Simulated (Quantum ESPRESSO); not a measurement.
# BeSe (F-43m) in Quantum ESPRESSO: convergence with k mesh

Aim: find how far k mesh must go before the results for BeSe settle, at PBEsol. This setting moves, with any that are tied to it; all else stays.

Program: Quantum ESPRESSO 7.5. These are calculated values, not measurements. Logs are shortened: lines on timing, memory, paths and dates and some standing lists are left out, and cuts for length are marked.

## 1. The structure

It takes space group F-43m (No. 216, cubic). The conventional cell has a = 5.070 Å, b = 5.070 Å, c = 5.070 Å, α = 90.00°, β = 90.00°, γ = 90.00°. Around Se (site symmetry -43m) lie 4 Be at 2.20 Å. Be (site symmetry -43m) has 4 Se at 2.20 Å as nearest neighbours.

## 2. With k mesh 1 × 1 × 1

pw.in reads:

```
&CONTROL
  calculation = 'scf'
  prefix = 'pwscf'
  outdir = './tmp'
  pseudo_dir = './pseudo'
  tprnfor = .true.
  tstress = .true.
  disk_io = 'nowf'
/
&SYSTEM
  ibrav = 0
  nat = 2
  ntyp = 2
  ecutwfc = 88
  nbnd = 16
  occupations = 'smearing'
  smearing = 'mv'
  degauss = 0.00734986
/
&ELECTRONS
  conv_thr = 4d-10
  electron_maxstep = 120
  mixing_beta = 0.5
/
ATOMIC_SPECIES
Se    78.9710 Se.upf
Be     9.0122 Be.upf
CELL_PARAMETERS angstrom
   0.0000000000    2.5350000000    2.5350000000
   2.5350000000    0.0000000000    2.5350000000
   2.5350000000    2.5350000000    0.0000000000
ATOMIC_POSITIONS crystal
Se     0.7500000000    0.7500000000    0.7500000000
Be     0.0000000000    0.0000000000    0.0000000000
K_POINTS automatic
1 1 1 0 0 0
```

Potentials or basis: PseudoDojo 0.4.1 SR PBEsol standard.

Launch:

```bash
$ OMP_NUM_THREADS=1 pw.x -in pw.in > pw.out
```

pw.out:

```text
This program is part of the open-source Quantum ESPRESSO suite
     for quantum simulation of materials; please cite
[... 9 lines left out ...]
     --------------------
     sticks:   dense  smooth     PW     G-vecs:    dense   smooth      PW
     Sum        1111    1111    283                24357    24357    3119

     Using Slab Decomposition

     bravais-lattice index     =            0
     lattice parameter (alat)  =       6.7747  a.u.
     unit-cell volume          =     219.8672 (a.u.)^3
     number of atoms/cell      =            2
     number of atomic types    =            2
     number of electrons       =        20.00
     number of Kohn-Sham states=           16
     kinetic-energy cutoff     =      88.0000  Ry
     charge density cutoff     =     352.0000  Ry
     scf convergence threshold =      4.0E-10
     mixing beta               =       0.5000
     number of iterations used =            8  plain     mixing
     Exchange-correlation= PBESOL
                           (   1   4  10   8   0   0   0)

     celldm(1)=   6.774727  celldm(2)=   0.000000  celldm(3)=   0.000000
     celldm(4)=   0.000000  celldm(5)=   0.000000  celldm(6)=   0.000000

     crystal axes: (cart. coord. in units of alat)
               a(1) = (   0.000000   0.707107   0.707107 )
               a(2) = (   0.707107   0.000000   0.707107 )
               a(3) = (   0.707107   0.707107   0.000000 )

     reciprocal axes: (cart. coord. in units 2 pi/alat)
               b(1) = ( -0.707107  0.707107  0.707107 )
               b(2) = (  0.707107 -0.707107  0.707107 )
               b(3) = (  0.707107  0.707107 -0.707107 )

     PseudoPot. # 1 for Se read from file:
     Se.upf
     Pseudo is Norm-conserving + core correction, Zval = 16.0
     Generated using ONCVPSP code by D. R. Hamann
     Using radial grid of 1198 points,  6 beta functions with:
                l(1) =   0
                l(2) =   0
                l(3) =   1
                l(4) =   1
                l(5) =   2
                l(6) =   2

     PseudoPot. # 2 for Be read from file:
     Be.upf
     Pseudo is Norm-conserving, Zval =  4.0
     Generated using ONCVPSP code by D. R. Hamann
     Using radial grid of 1358 points,  4 beta functions with:
                l(1) =   0
                l(2) =   0
                l(3) =   1
                l(4) =   1

     atomic species   valence    mass     pseudopotential
     Se               16.00    78.97100     Se( 1.00)
     Be                4.00     9.01220     Be( 1.00)

     24 Sym. Ops. (no inversion) found

   Cartesian axes

     site n.     atom                  positions (alat units)
         1        Se     tau(   1) = (   1.0606602   1.0606602   1.0606602  )
         2        Be     tau(   2) = (   0.0000000   0.0000000   0.0000000  )

     number of k points=     1  Marzari-Vanderbilt smearing, width (Ry)=  0.0073
                       cart. coord. in units 2pi/alat
        k(    1) = (   0.0000000   0.0000000   0.0000000), wk =   2.0000000

     Dense  grid:    24357 G-vectors     FFT dimensions: (  45,  45,  45)

     Initial potential from superposition of free atoms

     starting charge      19.9997, renormalised to      20.0000
     Starting wfcs are   11 randomized atomic wfcs +    5 random wfcs

     Self-consistent Calculation

     iteration #  1     ecut=    88.00 Ry     beta= 0.50
     Davidson diagonalization with overlap
     ethr =  1.00E-02,  avg # of iterations =  4.0

     total energy              =    -268.86988226 Ry
     estimated scf accuracy    <       0.32317991 Ry

     iteration #  2     ecut=    88.00 Ry     beta= 0.50
     Davidson diagonalization with overlap
     ethr =  1.62E-03,  avg # of iterations =  2.0

     total energy              =    -268.90562490 Ry
     estimated scf accuracy    <       0.04176020 Ry

     iteration #  3     ecut=    88.00 Ry     beta= 0.50
     Davidson diagonalization with overlap
     ethr =  2.09E-04,  avg # of iterations =  1.0

     total energy              =    -268.91085649 Ry
     estimated scf accuracy    <       0.00616508 Ry

     iteration #  4     ecut=    88.00 Ry     beta= 0.50
     Davidson diagonalization with overlap
     ethr =  3.08E-05,  avg # of iterations =  2.0

     total energy              =    -268.91159469 Ry
     estimated scf accuracy    <       0.00030213 Ry

     iteration #  5     ecut=    88.00 Ry     beta= 0.50
     Davidson diagonalization with overlap
     ethr =  1.51E-06,  avg # of iterations =  5.0

     total energy              =    -268.91165538 Ry
     estimated scf accuracy    <       0.00001094 Ry

     iteration #  6     ecut=    88.00 Ry     beta= 0.50
     Davidson diagonalization with overlap
     ethr =  5.47E-08,  avg # of iterations =  2.0

     total energy              =    -268.91165953 Ry
     estimated scf accuracy    <       0.00000070 Ry

     iteration #  7     ecut=    88.00 Ry     beta= 0.50
     Davidson diagonalization with overlap
     ethr =  3.50E-09,  avg # of iterations =  2.0

     total energy              =    -268.91165965 Ry
     estimated scf accuracy    <       0.00000002 Ry

     iteration #  8     ecut=    88.00 Ry     beta= 0.50
     Davidson diagonalization with overlap
     ethr =  8.54E-11,  avg # of iterations =  3.0

     total energy              =    -268.91165966 Ry
     estimated scf accuracy    <          4.7E-09 Ry

     iteration #  9     ecut=    88.00 Ry     beta= 0.50
     Davidson diagonalization with overlap
     ethr =  2.36E-11,  avg # of iterations =  2.0

     total energy              =    -268.91165966 Ry
     estimated scf accuracy    <          8.7E-10 Ry

     iteration # 10     ecut=    88.00 Ry     beta= 0.50
     Davidson diagonalization with overlap
     ethr =  4.36E-12,  avg # of iterations =  2.0

     End of self-consistent calculation

          k = 0.0000 0.0000 0.0000 (  3119 PWs)   bands (ev):

   -91.6519 -35.4151 -35.4151 -35.4151 -35.4075 -35.4075  -4.5736   9.4602
     9.4602   9.4602  13.6647  13.6647  13.6647  13.8486  20.6433  21.5467

     the Fermi energy is    11.7468 ev

!    total energy              =    -268.91165966 Ry
     estimated scf accuracy    <          2.3E-12 Ry
     smearing contrib. (-TS)   =       0.00000000 Ry
     internal energy E=F+TS    =    -268.91165966 Ry

     The total energy is F=E-TS. E is the sum of the following terms:
     one-electron contribution =    -154.42080717 Ry
     hartree contribution      =      79.51018278 Ry
     xc contribution           =     -53.12401170 Ry
     ewald contribution        =    -140.87702356 Ry

     convergence has been achieved in  10 iterations

     Forces acting on atoms (cartesian axes, Ry/au):

     atom    1 type  1   force =     0.00000000    0.00000000   -0.00000000
     atom    2 type  2   force =    -0.00000000    0.00000000   -0.00000000

     Total force =     0.000000     Total SCF correction =     0.000000

     Computing stress (Cartesian axis) and pressure

          total   stress  (Ry/bohr**3)                   (kbar)     P=      837.56
   0.00569360   0.00000000  -0.00000000          837.56        0.00       -0.00
   0.00000000   0.00569360  -0.00000000            0.00      837.56       -0.00
  -0.00000000  -0.00000000   0.00569360           -0.00       -0.00      837.56

=------------------------------------------------------------------------------=
   JOB DONE.
=------------------------------------------------------------------------------=
```

Run time: 1.9 s. Hardware: 1 thread of Intel Xeon Platinum 8124M at 3.00GHz (Skylake/Cascade Lake), shared host; peak memory 0.06 GiB.

Results:

```
Free energy            : -3658.7295 eV
Pressure               : 83.8 GPa
Band gap on the k mesh : 4.20 eV, direct
```

## 3. With k mesh 3 × 3 × 3

Changes to pw.in since step 2:

```diff
@@ -35,2 +35,2 @@
 K_POINTS automatic
-1 1 1 0 0 0
+3 3 3 0 0 0
```

Potentials or basis: PseudoDojo 0.4.1 SR PBEsol standard.

Launch:

```bash
$ OMP_NUM_THREADS=1 pw.x -in pw.in > pw.out
```

It took 3.9 s on 1 thread of Intel Xeon Platinum 8124M at 3.00GHz (Skylake/Cascade Lake), shared host; peak memory 0.06 GiB.

What came out:

| Quantity | Value |
| --- | --- |
| Free energy | -3674.6171 eV |
| Pressure | 5.2 GPa |
| Band gap on the k mesh | 3.02 eV, indirect (least direct gap 4.52 eV) |

## 4. With k mesh 4 × 4 × 4

Changes to pw.in since step 3:

```diff
@@ -35,2 +35,2 @@
 K_POINTS automatic
-3 3 3 0 0 0
+4 4 4 0 0 0
```

Launch:

```bash
$ OMP_NUM_THREADS=1 pw.x -in pw.in > pw.out
```

Wall time 6.8 s (1 thread of Intel Xeon Platinum 8124M at 3.00GHz (Skylake/Cascade Lake), shared host); peak memory 0.06 GiB.

What came out:

* Free energy: -3674.8621 eV
* Pressure: 3.6 GPa
* Band gap on the k mesh: 2.38 eV, indirect (least direct gap 4.54 eV)

## 5. With k mesh 5 × 5 × 5

Changes to pw.in since step 4:

```diff
@@ -35,2 +35,2 @@
 K_POINTS automatic
-4 4 4 0 0 0
+5 5 5 0 0 0
```

Launch:

```bash
$ OMP_NUM_THREADS=1 pw.x -in pw.in > pw.out
```

Wall time 8.3 s (1 thread of Intel Xeon Platinum 8124M at 3.00GHz (Skylake/Cascade Lake), shared host); peak memory 0.06 GiB.

Results:

| Property | Result |
| --- | --- |
| Free energy | -3674.9157 eV |
| Pressure | 3.2 GPa |
| Band gap on the k mesh | 2.66 eV, indirect (least direct gap 4.54 eV) |

## 6. With k mesh 7 × 7 × 7

Changes to pw.in since step 5:

```diff
@@ -35,2 +35,2 @@
 K_POINTS automatic
-5 5 5 0 0 0
+7 7 7 0 0 0
```

Potentials or basis: PseudoDojo 0.4.1 SR PBEsol standard.

Launch:

```bash
$ OMP_NUM_THREADS=1 pw.x -in pw.in > pw.out
```

It took 15 s on 1 thread of Intel Xeon Platinum 8124M at 3.00GHz (Skylake/Cascade Lake), shared host; peak memory 0.07 GiB.

The run converged. Its results:

```
Free energy            : -3674.9326 eV
Pressure               : 3.0 GPa
Band gap on the k mesh : 2.53 eV, indirect (least direct gap 4.55 eV)
```

## 7. With k mesh 8 × 8 × 8

Changes to pw.in since step 6:

```diff
@@ -35,2 +35,2 @@
 K_POINTS automatic
-7 7 7 0 0 0
+8 8 8 0 0 0
```

Launch:

```bash
$ OMP_NUM_THREADS=1 pw.x -in pw.in > pw.out
```

Run time: 22 s. Hardware: 1 thread of Intel Xeon Platinum 8124M at 3.00GHz (Skylake/Cascade Lake), shared host; peak memory 0.08 GiB.

It converged, with:

* Free energy: -3674.9336 eV
* Pressure: 3.0 GPa
* Band gap on the k mesh: 2.39 eV, indirect (least direct gap 4.55 eV)

## 8. With k mesh 9 × 9 × 9

Changes to pw.in since step 7:

```diff
@@ -35,2 +35,2 @@
 K_POINTS automatic
-8 8 8 0 0 0
+9 9 9 0 0 0
```

Launch:

```bash
$ OMP_NUM_THREADS=1 pw.x -in pw.in > pw.out
```

Wall time 27 s (1 thread of Intel Xeon Platinum 8124M at 3.00GHz (Skylake/Cascade Lake), shared host); peak memory 0.08 GiB.

The run converged. Its results:

```yaml
Free_energy: -3674.9339 eV
Pressure: 3.0 GPa
Band_gap_on_the_k_mesh: 2.48 eV, indirect (least direct gap 4.55 eV)
```

## 9. With k mesh 11 × 11 × 11

Changes to pw.in since step 8:

```diff
@@ -35,2 +35,2 @@
 K_POINTS automatic
-9 9 9 0 0 0
+11 11 11 0 0 0
```

Potentials or basis: PseudoDojo 0.4.1 SR PBEsol standard.

Launch:

```bash
$ OMP_NUM_THREADS=1 pw.x -in pw.in > pw.out
```

It took 44 s on 1 thread of Intel Xeon Platinum 8124M at 3.00GHz (Skylake/Cascade Lake), shared host; peak memory 0.1 GiB.

It converged, with:

| Item | Value |
| --- | --- |
| Free energy | -3674.9340 eV |
| Pressure | 3.0 GPa |
| Band gap on the k mesh | 2.45 eV, indirect (least direct gap 4.55 eV) |

## 10. With k mesh 13 × 13 × 13

Changes to pw.in since step 9:

```diff
@@ -35,2 +35,2 @@
 K_POINTS automatic
-11 11 11 0 0 0
+13 13 13 0 0 0
```

Launch:

```bash
$ OMP_NUM_THREADS=1 pw.x -in pw.in > pw.out
```

Wall time 67 s (1 thread of Intel Xeon Platinum 8124M at 3.00GHz (Skylake/Cascade Lake), shared host); peak memory 0.12 GiB.

It converged, with:

```yaml
Free_energy: -3674.9341 eV
Pressure: 3.0 GPa
Band_gap_on_the_k_mesh: 2.43 eV, indirect (least direct gap 4.55 eV)
```

## 11. Summary

```
      k mesh  energy less the tightest run, at zero smearing (meV/atom)  pressure (GPa)  gap on the mesh (eV)  SCF cycles  CPU time (s)  peak memory (GiB)
   1 × 1 × 1                                                    8102.27           83.76                 4.205          10           1.9               0.06
   3 × 3 × 3                                                     158.48            5.21                 3.018           8           3.9               0.06
   4 × 4 × 4                                                      35.97            3.59                 2.375           8           6.7               0.06
   5 × 5 × 5                                                       9.18            3.18                 2.658           8           8.3               0.06
   7 × 7 × 7                                                       0.74            3.03                 2.534           8            15               0.07
   8 × 8 × 8                                                       0.22            3.02                 2.392           8            22               0.08
   9 × 9 × 9                                                       0.07            3.01                 2.479           8            27               0.08
11 × 11 × 11                                                       0.01            3.01                 2.451           8            44                0.1
13 × 13 × 13                                                       0.00            3.01                 2.435           8            67               0.12
```

Against the tightest run, the energy stays within 1 meV/atom from 7 × 7 × 7 on; the pressure stays within 0.1 GPa from 7 × 7 × 7 on. Not settled before the last step: the gap on the mesh (to 0.01 eV). Meshes of other sizes hit other points, so gaps and Fermi surfaces needn't settle smoothly. The tightest run that finished is the yardstick and may itself not be fully converged.

Caveats: this smearing can shift energies of a crystal with a gap; an odd mesh through Γ misses points on the zone boundary, where band edges often lie.
